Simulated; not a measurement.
Does KCdF3 in Pm-3m form from CdF2 and KF?

Plane-wave DFT with scalar-relativistic PAW potentials, cutoff 420 eV, Γ-centred meshes chosen by cell and gap, Gaussian smearing with energies taken to zero width. Every cell was relaxed (cell and atoms) in a run of its own, within the symmetry of its start. Functional: PBE.

The ternary relaxed to Pm-3m, 5 atoms in the computed cell, a = 4.459 Å; sites (symmetry × multiplicity) K m-3m × 1, Cd m-3m × 1, F 4/mm.m × 3.

Total energies hold large constants for each element; a whole number of eV per atom of each element is taken off below, which cancels in a balanced reaction.

```tsv
compound	lowest structure computed	structures tried	V (Å³/atom)	gap on mesh (eV)	E (eV per formula unit, common shift removed)
KCdF3	Pm-3m	1	17.73	3.09	-11.1225
CdF2	Fm-3m	4	13.72	2.92	-6.1692
KF	Fm-3m	4	19.91	5.96	-4.8030
```

**Question.** Balance the reaction and work out its energy at 0 K.

**Answer.** The balance is CdF2 + KF → KCdF3. ΔE = -0.150 eV per formula unit, -30 meV/atom, and the volume changes by 9.5 %. The ternary lies below these binaries, so it can form from them; whether it is stable also hangs on other ternaries and on other oxidation states, which this balance leaves out. Against the elements it is bound by 2.42 eV/atom, 81 times the size of this reaction energy: most of the binding is already in the binaries, and stability is decided by the small rest. A lower form of a binary that wasn't tried would raise the value, and a lower form of the ternary would lower it.

Run times: 6 timed runs behind this took 3.8 to 12 s of wall time each (median 5.6 s), on 1 to 4 threads of various Intel Xeon processors (where recorded). Launch command of the longest: `dft run input.yaml --threads 1 --pin off --max-ram 2560MiB --backend cpu --events-out ev --progress --plain --runs-dir out`. Some hosts were shared with other jobs. The program was a development build.
